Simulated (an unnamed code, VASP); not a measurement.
# Cross-check of MgO between VASP and the unnamed code

Wanted: the spread between two codes on one cell, functional and k mesh.

Main program and level: unnamed code; plane waves, with VASP 6.6.1 beside it; band structure at r2SCAN, band structure at LDA and single point at LDA.

## 1. The structure

It takes space group Fm-3m (No. 225, cubic). The conventional cell has a = 4.213 Å, b = 4.213 Å, c = 4.213 Å, α = 90.00°, β = 90.00°, γ = 90.00°. Nearest to Mg lie 6 O at 2.11 Å. Nearest to O lie 6 Mg at 2.11 Å. Farther neighbours and most contacts between anions are not listed.

## 2. The unnamed code: band structure, r2SCAN

The unnamed code runs on its default PAW (the set named soft_2) files.

Levels along a path test the potential and the projectors away from the mesh points.

Contents of input.yaml:

```yaml
crystal:
  lattice:
    - [0.0, 2.1064, 2.1064]
    - [2.1064, 0.0, 2.1064]
    - [2.1064, 2.1064, 0.0]
  atoms:
    - { symbol: Mg, position: [0.0, 0.0, 0.0] }
    - { symbol: O, position: [0.5, 0.5, 0.5] }
hamiltonian:
  xc: r2scan
  pseudopotentials: { kind: paw }
kpoints:
  mp_grid: { grid: [8, 8, 8] }
  band_path:
    path:
      - [0.0, 0.0, 0.0]
      - [0.16667, 0.0, 0.16667]
      - [0.33333, 0.0, 0.33333]
      - [0.5, 0.0, 0.5]
      - [0.5, 0.08333, 0.58333]
      - [0.5, 0.19444, 0.69444]
      - [0.5, 0.25, 0.75]
      - [0.45833, 0.29167, 0.75]
      - [0.40278, 0.34722, 0.75]
      - [0.375, 0.375, 0.75]
      - [0.20833, 0.20833, 0.41667]
      - [0.08333, 0.08333, 0.16667]
      - [0.0, 0.0, 0.0]
      - [0.22222, 0.22222, 0.22222]
      - [0.38889, 0.38889, 0.38889]
      - [0.51389, 0.47222, 0.51389]
      - [0.55556, 0.38889, 0.55556]
      - [0.61111, 0.27778, 0.61111]
      - [0.61111, 0.25, 0.63889]
      - [0.56944, 0.25, 0.68056]
      - [0.51389, 0.25, 0.73611]
      - [0.5, 0.27778, 0.72222]
      - [0.5, 0.38889, 0.61111]
      - [0.5, 0.47222, 0.52778]
      - [0.48611, 0.48611, 0.52778]
      - [0.43056, 0.43056, 0.63889]
      - [0.38889, 0.38889, 0.72222]
      - [0.59722, 0.19444, 0.59722]
      - [0.55556, 0.11111, 0.55556]
      - [0.5, 0.0, 0.5]
    npoints: 1
scf:
  occupations: { method: gaussian, width: 0.03 }
  n_extra_bands: 7
output:
  forces: true
  stress: true
  eigenvalues: true
```

Command:

```bash
> dft run input.yaml --threads 2 --pin off --max-ram 4608MiB --backend cpu --events-out ev --progress --plain --runs-dir out
```

Numbers of over 12 decimals in the logs are rounded to 6 here.

Output:

```text
scf.n_extra_bands = 7 over 8 filled bands (N_el = 16.0): the run solves 15 bands
Engine: dft, aarch64-unknown-linux-gnu
Pseudopotentials: kind: paw
Pseudopotential: Mg, paw, valence charge 10, recommended cutoff 500 eV (meta_gga), Mg.paw
Pseudopotential: O, paw, valence charge 6, recommended cutoff 500 eV (meta_gga), O.paw
Functional definition: r2SCAN
  parameter k0 = 0.174
  parameter k1 = 0.065
  parameter a1 = 4.9479
  exchange = r2scan_x(k0 = k0, k1 = k1, a1 = a1)
  correlation = r2scan_c
Crystal: 2 atoms, lattice volume = 18.692 Å³
Basis set: ecut = 500 eV, 459 PW (Γ), exchange–correlation on 96×96×96 points (64 copies of the dense FFT grid, shifted against one another)
Bands: 15, of which v1, the nominal top of the filled ones, is band 8 counted from 1 (7 counted from 0)
Symmetry: 48 space group operations
Space group: Fm-3m (ITA 225), of the structure as read, at distance tolerance 2.7e-5 Å
k-points: 29 of 512
Non-local potential: Mg, projectors of the file, l = 0: 3, l = 1: 2, l = 2: 1
Non-local potential: O, projectors of the file, l = 0: 2, l = 1: 2, l = 2: 1
PAW form: soft (Blöchl's): semilocal exchange-correlation on the pseudo side does not see the compensation charge
PAW frozen core: Mg, regenerated for the run's functional (the file was generated under x = pbe(κ = 0.804, μ = 0.219515), c = pbe(β = 0.066725))
PAW frozen core: O, regenerated for the run's functional (the file was generated under x = pbe(κ = 0.804, μ = 0.219515), c = pbe(β = 0.066725))
PAW one-centre angular grid: Mg, 302 points (default); XC on 224 Gauss nodes
PAW one-centre angular grid: O, 302 points (default); XC on 160 Gauss nodes
Initial density: superposition of atomic densities (neutral atoms: chi_scale 0, normalization atom), corrected by the library's trained network
Initial wavefunctions: pseudopotential atomic-orbital guess
Functional: x = r2scan, c = r2scan; τ floored in thin density (d = 2e-4 eV/Å³)
SCF iter   1: F=—  HF=-2498.251026 eV  |F-HF|=—  |Δ(HF+E_count)|=         —  Δρ=9.90e-3  dr2=1.08e-2  dr2_τ=7.08e-2  ethr=1.77e-3  ⟨swp⟩=5.9  Hψ=2401  notcnv=0  defer=4
preconditioner: auto → none  [insulator: Δε(μ)=5.545 eV  Ē_g=24.262 eV  σ=0.030 eV  W_gap=1.00  n_scr=8 (ndim 8)  ℏωp=24.3 eV  f_vac=0.000  D(μ)=0.00/eV (n_scr^D=0)  ε∞_Penn≈2.0]
SCF iter   2: F=—  HF=-2498.334590 eV  |F-HF|=—  |Δ(HF+E_count)|=   8.36e-2  Δρ=4.80e-3  dr2=1.61e-3  dr2_τ=2.63e-4  ethr=6.75e-5  ⟨swp⟩=2.9  Hψ=1095  notcnv=0  defer=58
SCF iter   3: F=—  HF=-2498.334658 eV  |F-HF|=—  |Δ(HF+E_count)|=   6.72e-5  Δρ=1.02e-3  dr2=1.26e-4  dr2_τ=1.87e-5  ethr=1.00e-5  ⟨swp⟩=2.9  Hψ=631  notcnv=0  defer=58
SCF iter   4: F=—  HF=-2498.334649 eV  |F-HF|=—  |Δ(HF+E_count)|=   9.03e-6  Δρ=3.86e-4  dr2=1.88e-5  dr2_τ=2.64e-6  ethr=7.85e-7  ⟨swp⟩=2.1  Hψ=452  notcnv=0  defer=58
SCF iter   5: F=—  HF=-2498.334646 eV  |F-HF|=—  |Δ(HF+E_count)|=   2.38e-6  Δρ=2.95e-5  dr2=6.13e-8  dr2_τ=2.32e-8  ethr=1.17e-7  ⟨swp⟩=2.0  Hψ=470  notcnv=0  defer=58
SCF iter   6: F=-2498.334646 eV  HF=-2498.334646 eV  |F-HF|=2.27e-10  |Δ(HF+E_count)|=   1.14e-7  Δρ=9.02e-6  dr2=3.17e-9  dr2_τ=1.11e-9  ethr=3.83e-10  ⟨swp⟩=6.8  Hψ=1830  notcnv=0
SCF 1 converged in 6 iterations: F = -2498.334646 eV  dr2 = 3.17e-9
  greatest PAW one-centre occupation: 1.000 electrons in one spin orbital (limit 2), on the Mg atom at site 0 (counted from 0), in its partial waves of l = 0
NSCF: frozen V_eff on 30 k-points
SCF converged after 6 iterations
Free energy (F): -2498.334646 eV
Harris-Foulkes:  -2498.334646 eV  (|F-HF|=2.27e-10)
Internal energy: -2498.334646 eV  (E = F + TS)
E sigma→0 (E₀):  -2498.334646 eV
Fermi energy:    10.523828 eV
--- Per-component energies (eV) ---
  E_band       = -312.487593
  E_kinetic    = 256.568111
  E_local      = -1605.334243  (includes V_loc(G=0)·N_el)
  E_nonlocal   = 142.527001
  E_hartree    = 556.332481
  E_xc         = -103.234876
  E_vxc        = -148.995531  (∫ρ·V_xc dr)
  E_paw        = -455.995217  (= ΣΔE_a)
  E_vpaw       = -79.558500  (= ΣTr[D̂ρ^β])
  E_aug_tail   = 0.001066  (compensation charges beyond the density's cutoff)
  E_vtau       = 9.640490  (kinetic-family band-sum trace: ∫τ·v_τ [+ j·A + Jᵃ·Aᵃ] dr)
  E_ewald      = -1289.140820
  E_core_change = -0.058149  (= ΣΔE_core)
  E_smearing   = -0.000000  (= −TS)
  E_closure    = 0.000000  (closes the sum)
  Σ components = -2498.334646   (vs F -2498.334646, Δ=0.00e0)
--- Forces (eV/Å), atoms counted from 1 ---
  atom   1  Mg    -0.00000000     0.00000000    -0.00000000
  atom   2  O      0.00000000    -0.00000000     0.00000000
  max |Σ_I F_I| component: 1.82e-29 eV/Å
--- Stress (GPa, compression-positive) ---
       -0.980012       0.000000      -0.000000
        0.000000      -0.980012      -0.000000
       -0.000000      -0.000000      -0.980012
  P = ⅓ Tr σ = -0.9800 GPa (-9.800 kbar)
--- Band table (eV; the first three rows and the last of 29) ---
  k-point 0: bands = [... 4 lower, -10.4884, 7.7119, 7.7119, 7.7119, 13.3356, 24.5334, 24.5334, 24.5334, ... 3 higher]
  k-point 1: bands = [... 4 lower, -10.3223, 6.7891, 7.6061, 7.6061, 14.2338, 22.8705, 24.9126, 24.9126, ... 3 higher]
  k-point 2: bands = [... 4 lower, -9.8943, 5.0840, 7.3617, 7.3617, 15.7130, 21.3484, 25.4732, 25.4732, ... 3 higher]
  k-point 28: bands = [... 4 lower, -8.9300, 4.7685, 4.7685, 5.9420, 20.4114, 20.4114, 21.1095, 24.3981, ... 3 higher]
```

The job ended after 2.2 s (2 threads of Arm Neoverse N1, shared host; peak memory 0.3 GiB; 3.8 s of CPU time).

## 3. VASP: band structure, r2SCAN

The same cell, functional, mesh and smearing now go to VASP, with its own data sets and cutoff.

Lines of VASP's logs that name or quote its potential files are left out.

Contents of INCAR:

```
SYSTEM = MgO
PREC = Accurate
ENCUT = 460
EDIFF = 1E-06
NELM = 100
ISMEAR = 0
SIGMA = 0.03
LREAL = .FALSE.
ALGO = Normal
METAGGA = R2SCAN
LASPH = .TRUE.
NBANDS = 16
LORBIT = 11
LWAVE = .FALSE.
LCHARG = .FALSE.
KPAR = 4
```

Contents of POSCAR:

```
MgO
1.0
    0.0000000000      2.1064000000      2.1064000000
    2.1064000000      0.0000000000      2.1064000000
    2.1064000000      2.1064000000      0.0000000000
Mg O
1 1
Direct
    0.0000000000      0.0000000000      0.0000000000
    0.5000000000      0.5000000000      0.5000000000
```

Contents of KPOINTS:

```
Automatic mesh
0
Gamma
8 8 8
0 0 0
```

Contents of KPOINTS_OPT:

```
Line mode
10
Line-mode
Reciprocal
  0.00000000   0.00000000   0.00000000 GAMMA
  0.50000000   0.00000000   0.50000000 X

  0.50000000   0.00000000   0.50000000 X
  0.50000000   0.25000000   0.75000000 W

  0.50000000   0.25000000   0.75000000 W
  0.37500000   0.37500000   0.75000000 K

  0.37500000   0.37500000   0.75000000 K
  0.00000000   0.00000000   0.00000000 GAMMA

  0.00000000   0.00000000   0.00000000 GAMMA
  0.50000000   0.50000000   0.50000000 L

  0.50000000   0.50000000   0.50000000 L
  0.62500000   0.25000000   0.62500000 U

  0.62500000   0.25000000   0.62500000 U
  0.50000000   0.25000000   0.75000000 W

  0.50000000   0.25000000   0.75000000 W
  0.50000000   0.50000000   0.50000000 L

  0.50000000   0.50000000   0.50000000 L
  0.37500000   0.37500000   0.75000000 K

  0.62500000   0.25000000   0.62500000 U
  0.50000000   0.00000000   0.50000000 X
```

Potentials, in the order of the species: Mg and O (PBE family, release 64).

Command:

```bash
> mpirun -np 4 vasp_std
```

Output:

```text
[banner, memory and clock lines left out]
running    4 mpi-ranks, on    1 nodes
 distrk:  each k-point on    1 cores,    4 groups
 distr:  one band on    1 cores,    1 groups

 POSCAR found type information on POSCAR MgO
 POSCAR found :  2 types and       2 ions
|                                                                             |
|               ----> ADVICE to this user running VASP <----                  |
|                                                                             |
|     You enforced a specific xc type in the INCAR file but a different       |
|     [... a line on the potential file left out ...]
|     I HOPE YOU KNOW WHAT YOU ARE DOING!                                     |
|                                                                             |

 LDA part: xc-table for (None), standard interpolation
 POSCAR, INCAR and KPOINTS ok, starting setup
 FFT: planning ... GRIDC
 FFT: planning ... GRID_SOFT
 FFT: planning ... GRID
 WAVECAR not read
 entering main loop
       N       E                     dE             d eps       ncg     rms          rms(c)
DAV:   1     0.931905087446E+01    0.93191E+01   -0.41447E+03  1048   0.410E+02
DAV:   2    -0.192926335240E+02   -0.28612E+02   -0.27534E+02  1280   0.115E+02
DAV:   3    -0.198471597019E+02   -0.55453E+00   -0.55430E+00  1088   0.126E+01
DAV:   4    -0.198483287231E+02   -0.11690E-02   -0.11690E-02  1208   0.680E-01
DAV:   5    -0.198483324901E+02   -0.37670E-05   -0.37670E-05  1120   0.359E-02    0.680E+00
DAV:   6    -0.160822576946E+02    0.37661E+01   -0.44496E+00  1080   0.868E+00    0.189E+00
DAV:   7    -0.161567805104E+02   -0.74523E-01   -0.22540E-01   984   0.280E+00    0.149E+00
DAV:   8    -0.161721144871E+02   -0.15334E-01   -0.98622E-02  1064   0.194E+00    0.825E-01
DAV:   9    -0.161641790353E+02    0.79355E-02   -0.23774E-02  1000   0.750E-01    0.178E-01
DAV:  10    -0.161639057122E+02    0.27332E-03   -0.10866E-03  1128   0.199E-01    0.203E-02
DAV:  11    -0.161639233119E+02   -0.17600E-04   -0.92401E-05  1080   0.448E-02    0.983E-03
DAV:  12    -0.161639275639E+02   -0.42521E-05   -0.30562E-06  1016   0.924E-03    0.645E-03
DAV:  13    -0.161639268133E+02    0.75067E-06   -0.10417E-06   544   0.564E-03
   1 F= -.16163927E+02 E0= -.16163927E+02  d E =-.114854E-49
 Start KPOINTS_OPT (optional k-point list driver)
k-point batch [1-29\100]
       N       E                     dE             ncg
DAV:   1     0.602629601229E+02   -0.89452E+04     1064
DAV:   2    -0.683882328764E+03   -0.74415E+03     1248
DAV:   3    -0.696109622398E+03   -0.12227E+02     1248
DAV:   4    -0.696138154199E+03   -0.28532E-01     1200
DAV:   5    -0.696138256792E+03   -0.10259E-03     1184
DAV:   6    -0.696138257227E+03   -0.43461E-06     1088
[...]
k-point batch [88-100\100]
       N       E                     dE             ncg
DAV:   1     0.550349371074E+04   -0.48909E+04      480
DAV:   2     0.517701545354E+04   -0.32648E+03      592
DAV:   3     0.517220967605E+04   -0.48058E+01      552
DAV:   4     0.517219914791E+04   -0.10528E-01      520
DAV:   5     0.517219911089E+04   -0.37017E-04      544
DAV:   6     0.517219911074E+04   -0.14923E-06      512
```

From OUTCAR (step 3):

```text
ion  position               nearest neighbor table
   1  0.000  0.000  0.000-   2 2.11   2 2.11   2 2.11   2 2.11   2 2.11   2 2.11
   2  0.500  0.500  0.500-   1 2.11   1 2.11   1 2.11   1 2.11   1 2.11   1 2.11

  LATTYP: Found a face centered cubic cell.
 ALAT       =     4.2128000000

 Subroutine GETGRP returns: Found 48 space group operations
 (whereof 48 operations were pure point group operations)

The static configuration has the point symmetry O_h .

 Found     29 irreducible k-points:

   k-points           NKPTS =     29   k-points in BZ     NKDIM =     29   number of bands    NBANDS=     16

   dimension x,y,z NGX =    24 NGY =   24 NGZ =   24
   dimension x,y,z NGXF=    48 NGYF=   48 NGZF=   48

   ENCUT  =  460.0 eV  33.81 Ry    5.81 a.u.   5.21  5.21  5.21*2*pi/ulx,y,z

   NELECT =       8.0000    total number of electrons

 k-points in reciprocal lattice and weights: Automatic mesh
   0.00000000  0.00000000  0.00000000       0.002
   0.12500000  0.00000000  0.00000000       0.016
   0.25000000  0.00000000  0.00000000       0.016
   0.37500000  0.00000000  0.00000000       0.016
   0.50000000  0.00000000  0.00000000       0.008
   0.12500000  0.12500000  0.00000000       0.012
   0.25000000  0.12500000  0.00000000       0.047
   0.37500000  0.12500000  0.00000000       0.047
   0.50000000  0.12500000  0.00000000       0.047
[...]
-0.37500000  0.50000000  0.12500000       0.023
  -0.25000000  0.50000000  0.25000000       0.012

 average (electrostatic) potential at core
       1 -38.3046       2 -73.2944

 E-fermi :   3.0798

 k-point     1 :       0.0000    0.0000    0.0000
  band No.  band energies     occupation
      1     -15.4227      2.00000
      2       2.7712      2.00000
      3       2.7712      2.00000
      4       2.7712      2.00000
      5       8.3718      0.00000
      6      19.6030      0.00000
      7      19.6030      0.00000
      8      19.6030      0.00000
      9      23.7453      0.00000
    ...

 k-point     2 :       0.1250    0.0000    0.0000
  band No.  band energies     occupation
      1     -15.2629      2.00000
      2       1.8451      2.00000
      3       2.6655      2.00000
      4       2.6655      2.00000
      5       9.2728      0.00000
      6      17.9311      0.00000
      7      19.9810      0.00000
      8      19.9810      0.00000
      9      24.5528      0.00000
    ...

 k-point     3 :       0.2500    0.0000    0.0000
  band No.  band energies     occupation
      1     -14.8487      2.00000
      2       0.1365      2.00000
      3       2.4213      2.00000
      4       2.4213      2.00000
      5      10.7521      0.00000
      6      16.4027      0.00000
      7      20.5161      0.00000
      8      20.5161      0.00000
      9      24.1682      0.00000
    ...

  Total       -0.3274911     -0.3274911     -0.3274911     -0.0000000      0.0000000      0.0000000
  in kB      -28.0709802    -28.0709802    -28.0709802     -0.0000000      0.0000000      0.0000000
  external PRESSURE =     -28.0709802 kB  Pullay stress =       0.0000000 kB

  energy-cutoff  :      460.00
  volume of cell :       18.69
      direct lattice vectors                 reciprocal lattice vectors
     0.000000000  2.106400000  2.106400000    -0.237371819  0.237371819  0.237371819
     2.106400000  0.000000000  2.106400000     0.237371819 -0.237371819  0.237371819
     2.106400000  2.106400000  0.000000000     0.237371819  0.237371819 -0.237371819

 POSITION                                       TOTAL-FORCE (eV/Angst)
 -----------------------------------------------------------------------------------
      0.00000      0.00000      0.00000         0.000000      0.000000      0.000000
      2.10640      2.10640      2.10640         0.000000      0.000000      0.000000
 -----------------------------------------------------------------------------------
    total drift:                               -0.000000     -0.000000      0.000000

  FREE ENERGIE OF THE ION-ELECTRON SYSTEM (eV)
  ---------------------------------------------------
  free  energy   TOTEN  =       -16.1639268133 eV

  energy  without entropy=      -16.1639268133  energy(sigma->0) =      -16.16392681

 total charge
# of ion       s       p       d       tot
------------------------------------------
    1        0.140   0.174   0.073   0.387
    2        1.553   3.589   0.000   5.142
--------------------------------------------------
tot          1.693   3.763   0.073   5.529

[... 3 further parts left out ...]
```

The run ends at a pressure of -2.81 GPa.

## 4. Side by side

Known differences besides the PAW data sets themselves: VASP keeps PBE cores, the unnamed code makes them for the functional; the data sets hold 16 valence electrons in the unnamed code (default PAW (the set named soft_2) files) and 8 in VASP; the cutoff is 500 eV in the unnamed code and 460 eV in VASP. Total energies have different zeros and are not compared.

Both answers:

| quantity | unnamed code | VASP | difference |
| --- | --- | --- | --- |
| pressure (GPa) | -0.98 | -2.81 | +1.83 |
| gap over the path points (eV) | 5.624 | 5.601 | +0.023 |

Levels at points of the path, from each program's valence-band top (eV; 3 filled, then empty):

| k (reciprocal lattice) | unnamed code | VASP |
| --- | --- | --- |
| 0.000 0.000 0.000 | 0.00 0.00 0.00 5.62 16.82 | 0.00 0.00 0.00 5.60 16.83 |
| 0.167 0.000 0.167 | -1.55 -0.39 -0.39 7.53 13.71 | -1.55 -0.39 -0.39 7.51 13.71 |
| 0.333 0.000 0.333 | -3.42 -1.07 -1.07 10.32 10.97 | -3.44 -1.07 -1.07 10.29 10.97 |
| 0.500 0.000 0.500 | -4.07 -1.36 -1.36 10.04 11.12 | -4.10 -1.37 -1.37 10.03 11.05 |
| 0.500 0.083 0.583 | -3.94 -1.62 -1.47 10.47 11.54 | -3.96 -1.63 -1.48 10.46 11.48 |
| 0.500 0.194 0.694 | -3.36 -2.47 -1.72 11.93 12.98 | -3.39 -2.49 -1.73 11.92 12.93 |
| 0.500 0.250 0.750 | -2.94 -2.94 -1.77 12.70 12.70 | -2.96 -2.96 -1.77 12.70 12.70 |
| 0.458 0.292 0.750 | -3.23 -2.72 -1.62 12.03 13.20 | -3.26 -2.73 -1.63 12.02 13.19 |
| 0.403 0.347 0.750 | -3.45 -2.69 -1.23 11.20 13.00 | -3.48 -2.70 -1.24 11.18 12.95 |
| 0.375 0.375 0.750 | -3.48 -2.70 -1.16 11.07 12.97 | -3.50 -2.71 -1.17 11.05 12.92 |

Among the levels compared (up to four filled and three empty ones at each point), filled levels agree within 29 meV and empty ones within 62 meV. The unnamed code's pressure holds a Pulay correction of 0.08 GPa; VASP's holds none.

## 5. What moves the difference

The difference is large enough to ask for its cause, so further runs change the set-up of one program at a time, as the table lists.

| run | difference in pressure (GPa) |
| --- | --- |
| as above | 1.8 |
| cores kept as stored, as VASP does | 1.8 |
| unnamed code's all-electron LAPW method | 1.8 |
| unnamed code's larger PAW set (cutoff 900 eV) | 1.8 |
| norm-conserving potentials (cutoff 1290 eV) | 1.9 |

Wall times of the further runs, in the table's order: the unnamed code 2.2 s, the unnamed code 8.4 s, the unnamed code 4.2 s and the unnamed code 6.5 s, on 2 threads of Arm Neoverse N1, shared host.

(Part 1 of 2 ends here.)

[Lines on the potential files, build, host, timing and source positions are cut from VASP's logs without a mark.]

[Logs are printed without paths, hosts, clocks, repeated set-up lines and the standing remarks that a program may print on its own settings, such as how far it seeks lower states.]

[Hosts, paths, dates, database ids (printed as entryN), source tags and the programs' standing remarks are cut or masked in the printed files.]
